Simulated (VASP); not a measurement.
# TaC (Fm-3m) in VASP: further runs

Runs on TaC. Level: PBE. Tasks: single point.

Everything below comes from runs of VASP 6.6.1. Logs are shortened: lines on timing, memory, paths and dates and some standing lists are left out, and cuts for length are marked.

### Step 1. The structure

The structure is cubic, space group Fm-3m (No. 225). The conventional cell has a = 4.446 Å, b = 4.446 Å, c = 4.446 Å, α = 90.00°, β = 90.00°, γ = 90.00°. Ta (site symmetry m-3m) has 6 C at 2.22 Å as nearest neighbours. Around C (site symmetry m-3m) lie 6 Ta at 2.22 Å.

### Step 2. Single point, PBE

Input file INCAR:

```
SYSTEM = TaC
PREC = Accurate
ENCUT = 450
EDIFF = 1E-6
ISMEAR = 0
SIGMA = 0.02
LREAL = .FALSE.
LASPH = .TRUE.
NELM = 100
ALGO = Normal
ISIF = 2
LWAVE = .FALSE.
LCHARG = .FALSE.
GGA = PE
NBANDS = 16
```

Input file KPOINTS:

```
regular mesh
0
G
  5 5 5
  0 0 0
```

Input file POSCAR:

```
TaC
1.0
    0.0000000000      2.2230000000      2.2230000000
    2.2230000000      0.0000000000      2.2230000000
    2.2230000000      2.2230000000      0.0000000000
Ta C
1 1
Direct
    0.0000000000      0.0000000000      0.0000000000
    0.5000000000      0.5000000000      0.5000000000
```

Potentials or basis: VASP PAW PBE potentials, release 64 (Ta_sv_GW, C_GW).

The run is started by

```sh
> cat potpaw_PBE.64/Ta_sv_GW/POTCAR potpaw_PBE.64/C_GW/POTCAR > POTCAR
> mpirun -np 1 vasp_std > vasp.out
```

OUTCAR:

```text
SYSTEM = TaC
   PREC = Accurate
   ENCUT = 450
   EDIFF = 1E-6
   ISMEAR = 0
   LREAL = .FALSE.
   LASPH = .TRUE.
   NELM = 100
   ISIF = 2
   GGA = PE

 ion  position               nearest neighbor table
   1  0.000  0.000  0.000-   2 2.22   2 2.22   2 2.22   2 2.22   2 2.22   2 2.22
   2  0.500  0.500  0.500-   1 2.22   1 2.22   1 2.22   1 2.22   1 2.22   1 2.22

  LATTYP: Found a face centered cubic cell.
 ALAT       =     4.4460000000

  Lattice vectors:

 A1 = (   0.0000000000,   2.2230000000,   2.2230000000)
 A2 = (   2.2230000000,   0.0000000000,   2.2230000000)
 A3 = (   2.2230000000,   2.2230000000,   0.0000000000)

Analysis of symmetry for initial positions (statically):
=====================================================================
 Subroutine PRICEL returns:
 Original cell was already a primitive cell.

 Routine SETGRP: Setting up the symmetry group for a
 face centered cubic supercell.

 Subroutine GETGRP returns: Found 48 space group operations
 (whereof 48 operations were pure point group operations)
 out of a pool of 48 trial point group operations.

The static configuration has the point symmetry O_h .

Analysis of symmetry for dynamics (positions and initial velocities):
=====================================================================
 Subroutine PRICEL returns:
 Original cell was already a primitive cell.

 Routine SETGRP: Setting up the symmetry group for a
 face centered cubic supercell.

 Subroutine GETGRP returns: Found 48 space group operations
 (whereof 48 operations were pure point group operations)
 out of a pool of 48 trial point group operations.

The dynamic configuration has the point symmetry O_h .

 Subroutine INISYM returns: Found 48 space group operations
 (whereof 48 operations are pure point group operations),
 and found     1 'primitive' translations

----------------------------------------------------------------------------------------

                                     Primitive cell

  volume of cell :      21.9709

  direct lattice vectors                    reciprocal lattice vectors
     0.000000000  2.223000000  2.223000000    -0.224921278  0.224921278  0.224921278
     2.223000000  0.000000000  2.223000000     0.224921278 -0.224921278  0.224921278
     2.223000000  2.223000000  0.000000000     0.224921278  0.224921278 -0.224921278

  length of vectors
     3.143796749  3.143796749  3.143796749     0.389575080  0.389575080  0.389575080

  position of ions in fractional coordinates (direct lattice)
     0.000000000  0.000000000  0.000000000
     0.500000000  0.500000000  0.500000000

  ion indices of the primitive-cell ions
   primitive index   ion index
                 1           1
                 2           2

----------------------------------------------------------------------------------------

 KPOINTS: regular mesh

Automatic generation of k-mesh.
 Grid dimensions read from file:
 generate k-points for:    5    5    5

 Generating k-lattice:

  Cartesian coordinates                     Fractional coordinates (reciprocal lattice)
    -0.044984256  0.044984256  0.044984256     0.200000000  0.000000000  0.000000000
     0.044984256 -0.044984256  0.044984256     0.000000000  0.200000000  0.000000000
     0.044984256  0.044984256 -0.044984256     0.000000000  0.000000000  0.200000000

  Length of vectors
     0.077915016  0.077915016  0.077915016

  Shift w.r.t. Gamma in fractional coordinates (k-lattice)
     0.000000000  0.000000000  0.000000000

 Subroutine IBZKPT returns following result:
 ===========================================

 Found     10 irreducible k-points:

 Following reciprocal coordinates:
            Coordinates               Weight
  0.000000  0.000000  0.000000      1.000000
  0.200000  0.000000  0.000000      8.000000
  0.400000  0.000000  0.000000      8.000000
  0.200000  0.200000  0.000000      6.000000
  0.400000  0.200000  0.000000     24.000000
 -0.400000  0.200000  0.000000     24.000000
 -0.200000  0.200000  0.000000     12.000000
  0.400000  0.400000  0.000000      6.000000
 -0.400000  0.400000  0.000000     12.000000
 -0.400000  0.400000  0.200000     24.000000
   k-points           NKPTS =     10   k-points in BZ     NKDIM =     10   number of bands    NBANDS=     16
   number of dos      NEDOS =    301   number of ions     NIONS =      2
   total plane-waves  NPLWV =  13824
   dimension x,y,z NGX =    24 NGY =   24 NGZ =   24
   dimension x,y,z NGXF=    48 NGYF=   48 NGZF=   48
   ions per type =               1   1
   NGX,Y,Z   is equivalent  to a cutoff of  12.69, 12.69, 12.69 a.u.
   NGXF,Y,Z  is equivalent  to a cutoff of  25.38, 25.38, 25.38 a.u.
 SYSTEM =  TaC
   PREC   = accura    normal or accurate (medium, high low for compatibility)
   ISTART =      0    job   : 0-new  1-cont  2-samecut
   ICHARG =      2    charge: 1-file 2-atom 10-const
   ISPIN  =      1    spin polarized calculation?
   LNONCOLLINEAR =      F non collinear calculations
   LSORBIT =      F    spin-orbit coupling
   LASPH  =      T    aspherical Exc in radial PAW
   ENCUT  =  450.0 eV  33.07 Ry    5.75 a.u.   5.44  5.44  5.44*2*pi/ulx,y,z
   NELM   =    100;   NELMIN=  2; NELMDL= -5     # of ELM steps
   EDIFF  = 0.1E-05   stopping-criterion for ELM
   LREAL  =      F    real-space projection
   EDIFFG = 0.1E-04   stopping-criterion for IOM
   NSW    =      0    number of steps for IOM
   IBRION =     -1    ionic relax: 0-MD 1-quasi-New 2-CG
   NFREE  =      0    steps in history (QN), initial steepest desc. (CG)
   ISIF   =      2    stress and relaxation
   ISYM   =      2    0-nonsym 1-usesym 2-fastsym
   POTIM  = 0.5000    time-step for ionic-motion
   TEBEG  =    0.0;   TEEND  =   0.0 temperature during run
   PSTRESS=    0.0 pullay stress
   NELECT =      17.0000    total number of electrons
   NUPDOWN=      -1.0000    fix difference up-down
   EMIN   =  10.00;   EMAX   =-10.00  energy-range for DOS
   EFERMI =   0.00;   METHOD = LEGACY
   ISMEAR =     0;   SIGMA  =   0.02  broadening in eV -4-tet -1-fermi 0-gaus
   EFERMI_NEDOS =   21; number of points for ismear=-14 and -15
   IALGO  =     38    algorithm
   IMIX   =      4    mixing-type and parameters
     AMIX     =   0.40;   BMIX     =  1.00
     AMIX_MAG =   1.60;   BMIX_MAG =  1.00
  volume/ion in A,a.u.               =      10.99        74.13
  Fermi-wavevector in a.u.,A,eV,Ry     =   1.502940  2.840145 30.733234  2.258829
  Thomas-Fermi vector in A             =   2.614115
   LORBIT       =      0    0 simple, 1 ext, 2 COOP (PROOUT), +10 PAW based schemes
   GGA     = PE    functional components
   LHFCALC =     F    Hartree Fock is set to
   AEXX    =    0.0000 exact exchange contribution
   IVDW    =     0    specifies the selected vdW correction
   LEPSILON=     F    determine dielectric tensor
   LRPA    =     F    only Hartree local field effects (RPA)
 non-spin polarized calculation
 Gauss-broadening in eV      SIGMA  =   0.02
  energy-cutoff  :      450.00
  volume of cell :       21.97
 maximum number of plane-waves:       531
 NGX is ok and might be reduce to    24
   NGX = 11   NGY = 11   NGZ = 11

 number of electron      16.9999998 magnetization

 Free energy of the ion-electron system (eV)
  ---------------------------------------------------
  ext. energy  EPLUGINS =         0.00000000
  ---------------------------------------------------
  free energy    TOTEN  =       -24.72801202 eV

  energy without entropy =      -24.72679069  energy(sigma->0) =      -24.72740136

 E-fermi :  12.5093     XC(G=0): -13.5585

 val. band max:       12.5011472964   @ k =   0.2000   0.0000   0.0000
 cond. band min:      12.8850386286   @ k =  -0.2000   0.2000   0.0000
 fundamental gap:      0.3838913322
 Fermi energy:        12.5093373163

 k-point     1 :       0.0000    0.0000    0.0000
  band No.  band energies     occupation
      1     -56.2287      2.00000
      2     -22.4524      2.00000
      3     -22.4524      2.00000
      4     -22.4524      2.00000
      5      -2.2618      2.00000
      6      11.2452      2.00000
      7      11.2452      2.00000
      8      11.2452      2.00000
      9      12.0880      2.00000
     10      12.0880      2.00000
     11      12.0880      2.00000
     12      13.2541      0.00000
     13      13.2541      0.00000
     14      19.1992      0.00000
     15      22.4210      0.00000
     16      36.5967      0.00000

 k-point     2 :       0.2000    0.0000    0.0000
  band No.  band energies     occupation
      1     -56.2122      2.00000
      2     -22.7124      2.00000
      3     -22.4775      2.00000
      4     -22.4775      2.00000
      5      -1.1901      2.00000
      6       8.2413      2.00000
      7       9.0580      2.00000
      8       9.0580      2.00000
      9      12.5011      1.43751
     10      12.5011      1.43749
     11      13.3019      0.00000
     12      17.2014      0.00000
     13      17.2014      0.00000
     14      20.8157      0.00000
     15      24.7422      0.00000
     16      30.8292      0.00000

 k-point     3 :       0.4000    0.0000    0.0000
  band No.  band energies     occupation
      1     -56.1856      2.00000
      2     -23.1136      2.00000
      3     -22.5197      2.00000
      4     -22.5197      2.00000
      5       1.2905      2.00000
      6       4.8232      2.00000
      7       7.2963      2.00000
      8       7.2963      2.00000
      9      14.7833      0.00000
     10      14.7833      0.00000
     11      15.1668      0.00000
     12      19.4990      0.00000
     13      21.6051      0.00000
     14      21.6051      0.00000
     15      26.1033      0.00000
     16      26.1033      0.00000

 k-point     4 :       0.2000    0.2000    0.0000
  band No.  band energies     occupation
      1     -56.2068      2.00000
      2     -22.6914      2.00000
      3     -22.5391      2.00000
      4     -22.5391      2.00000
      5      -0.9868      2.00000
      6       7.2612      2.00000
      7       9.8284      2.00000
      8      10.1665      2.00000
      9      10.1665      2.00000
     10      13.8558      0.00000
     11      14.9968      0.00000
     12      14.9968      0.00000
     13      17.5657      0.00000
     14      22.3909      0.00000
     15      25.6819      0.00000
     16      30.5393      0.00000

 k-point     5 :       0.4000    0.2000    0.0000
  band No.  band energies     occupation
      1     -56.1836      2.00000
      2     -22.9825      2.00000
      3     -22.6188      2.00000
      4     -22.5923      2.00000
      5       0.4422      2.00000
      6       5.8825      2.00000
      7       7.8324      2.00000
      8       8.7430      2.00000
      9      11.6761      2.00000
     10      15.4450      0.00000
     11      16.1614      0.00000
     12      17.9173      0.00000
     13      19.9940      0.00000
     14      23.2703      0.00000
     15      24.7101      0.00000
     16      27.5938      0.00000

 k-point     6 :      -0.4000    0.2000    0.0000
  band No.  band energies     occupation
      1     -56.1747      2.00000
      2     -23.0782      2.00000
      3     -22.7117      2.00000
      4     -22.5643      2.00000
      5       1.5038      2.00000
      6       4.8771      2.00000
      7       7.4828      2.00000
      8       7.5642      2.00000
      9      14.3102      0.00000
     10      14.9711      0.00000
     11      15.7530      0.00000
     12      19.6353      0.00000
     13      21.5014      0.00000
     14      21.7538      0.00000
     15      25.4274      0.00000
     16      26.2623      0.00000

 k-point     7 :      -0.2000    0.2000    0.0000
  band No.  band energies     occupation
      1     -56.1924      2.00000
      2     -22.8967      2.00000
      3     -22.6454      2.00000
      4     -22.4933      2.00000
      5       0.1971      2.00000
      6       6.2352      2.00000
      7       7.7547      2.00000
      8       8.1117      2.00000
      9      12.8850      0.00000
     10      14.9041      0.00000
     11      15.2188      0.00000
     12      16.6493      0.00000
     13      21.4175      0.00000
     14      21.4867      0.00000
     15      26.1548      0.00000
     16      26.5256      0.00000

 k-point     8 :       0.4000    0.4000    0.0000
  band No.  band energies     occupation
      1     -56.1713      2.00000
      2     -23.0422      2.00000
      3     -22.6803      2.00000
      4     -22.6803      2.00000
      5      -0.0803      2.00000
      6       7.2051      2.00000
      7       8.2333      2.00000
      8      10.6031      2.00000
      9      10.6031      2.00000
     10      15.0050      0.00000
     11      16.8033      0.00000
     12      16.8033      0.00000
     13      20.1392      0.00000
     14      21.2627      0.00000
     15      24.9337      0.00000
     16      29.6026      0.00000

 k-point     9 :      -0.4000    0.4000    0.0000
  band No.  band energies     occupation
      1     -56.1658      2.00000
      2     -23.0261      2.00000
      3     -22.8177      2.00000
      4     -22.6632      2.00000
      5       0.3667      2.00000
      6       7.1518      2.00000
      7       7.7625      2.00000
      8       9.2155      2.00000
      9      11.4298      2.00000
     10      16.1038      0.00000
     11      16.6843      0.00000
     12      17.8858      0.00000
     13      19.2553      0.00000
     14      22.4095      0.00000
     15      24.5649      0.00000
     16      27.8769      0.00000

 k-point    10 :      -0.4000    0.4000    0.2000
  band No.  band energies     occupation
      1     -56.1692      2.00000
      2     -22.9827      2.00000
      3     -22.8147      2.00000
      4     -22.6564      2.00000
      5       0.7983      2.00000
      6       6.3851      2.00000
      7       7.6169      2.00000
      8       8.0548      2.00000
      9      13.1810      0.00000
     10      15.1175      0.00000
     11      16.6940      0.00000
     12      17.5615      0.00000
     13      20.2686      0.00000
     14      23.8302      0.00000
     15      24.9634      0.00000
     16      26.3911      0.00000

------------------------ aborting loop because EDIFF is reached ----------------------------------------

  FORCE on cell =-STRESS in cart. coord.  units (eV):
  Direction    XX          YY          ZZ          XY          YZ          ZX
  --------------------------------------------------------------------------------------
  -------------------------------------------------------------------------------------
  Total        0.6699312      0.6699312      0.6699312      0.0000000     -0.0000000      0.0000000
  in kB       48.8531286     48.8531286     48.8531286      0.0000000     -0.0000000      0.0000000
  external PRESSURE =      48.8531286 kB  Pullay stress =       0.0000000 kB

 VOLUME and BASIS-vectors are now :
 -----------------------------------------------------------------------------
  energy-cutoff  :      450.00
  volume of cell :       21.97
      direct lattice vectors                 reciprocal lattice vectors
     0.000000000  2.223000000  2.223000000    -0.224921278  0.224921278  0.224921278
     2.223000000  0.000000000  2.223000000     0.224921278 -0.224921278  0.224921278
     2.223000000  2.223000000  0.000000000     0.224921278  0.224921278 -0.224921278

 POSITION                                       TOTAL-FORCE (eV/Angst)
 -----------------------------------------------------------------------------------
      0.00000      0.00000      0.00000        -0.000000      0.000000     -0.000000
      2.22300      2.22300      2.22300         0.000000     -0.000000      0.000000
 -----------------------------------------------------------------------------------
    total drift:                                0.000000     -0.000000     -0.000000

  FREE ENERGIE OF THE ION-ELECTRON SYSTEM (eV)
  ---------------------------------------------------
  free  energy   TOTEN  =       -24.7280120241 eV

  energy  without entropy=      -24.7267906881  energy(sigma->0) =      -24.72740136
```

It took 4.9 s on 1 thread of Intel Xeon Platinum 8559C (Emerald Rapids), shared host; peak memory 0.14 GiB.

What came out:

```
Free energy            : -24.7280 eV
Band gap on the k mesh : none (metal or under the smearing width)
```

Caveat: the k mesh is coarse (spacing up to 0.49 Å⁻¹), so the values aren't converged; the cutoff is under 1.25 times the usual one of these potentials, so pressure, stress and relaxed cells hold a basis-set (Pulay) error.

### Step 3. Single point, PBE

Input file INCAR:

```
SYSTEM = TaC
  ALGO = Fast
  EDIFF = 1E-6
  ENCUT = 500
  GGA = PE
  ISIF = 2
  ISMEAR = 0
  LASPH = .True.
  LCHARG = .False.
  LREAL = .False.
  LWAVE = .False.
  NELM = 60
  PREC = Accurate
  SIGMA = 0.02
```

Input file KPOINTS:

```
k-points
0
Gamma
  5 5 5
  0 0 0
```

POSCAR is that of step 2.

Potentials or basis: VASP PAW PBE potentials, release 64 (Ta_sv_GW, C_GW).

The run is started by

```sh
> cat potpaw_PBE.64/Ta_sv_GW/POTCAR potpaw_PBE.64/C_GW/POTCAR > POTCAR
> mpirun -np 1 vasp_std > vasp.out
```

Wall time 7 s (1 thread of Intel Xeon Platinum 8488C (Sapphire Rapids), shared host); peak memory 0.13 GiB.

It converged, with:

* Free energy: -24.7383 eV
* Pressure: 5.9 GPa
* Band gap on the k mesh: none (metal or under the smearing width)

Levels at points of the mesh, in eV from the Fermi level:
```tsv
k point	band 6	band 7	band 8	band 9	band 10	band 11	band 12
(0.00, 0.00, 0.00)	-1.26	-1.26	-1.26	-0.42	-0.42	-0.42	0.75
```

Caveat: the k mesh is coarse (spacing up to 0.49 Å⁻¹), so the values aren't converged; the cutoff is under 1.25 times the usual one of these potentials, so pressure, stress and relaxed cells hold a basis-set (Pulay) error. Spin-orbit coupling is left out, which matters for the levels of Ta.

### Step 4. For comparison

An earlier run on the cell as given: functional PBE; potentials or basis VASP PAW PBE potentials, release 64 (Ta_pv, C); cutoff 520 eV; k mesh 10 × 10 × 10; occupations fermi-dirac, width 0.05 eV; no spin polarisation.

- Pressure: 7.3 GPa
- Band gap on the k mesh: none (metal or under the smearing width)

### Step 5. The runs side by side

```tsv
potentials or basis	k mesh	cutoff (eV)	smearing	mesh quality	gap on the mesh (eV)	pressure (GPa)
VASP PAW PBE potentials, release 64 (Ta_sv_GW, C_GW)	5 × 5 × 5	450	gaussian 0.02 eV	coarse	none	-
VASP PAW PBE potentials, release 64 (Ta_sv_GW, C_GW)	5 × 5 × 5	500	gaussian 0.02 eV	coarse	none	5.9
VASP PAW PBE potentials, release 64 (Ta_pv, C)	10 × 10 × 10	520	fermi-dirac 0.05 eV	not flagged	none	7.3
```

Alike in all rows: task single point; level PBE; no spin polarisation; cell as given.

Caveats: some runs use coarse meshes; the cutoff is under 1.25 times the usual one of these potentials, so pressure, stress and relaxed cells hold a basis-set (Pulay) error (some runs).

Absolute energies hang on the potentials; compare differences alone.
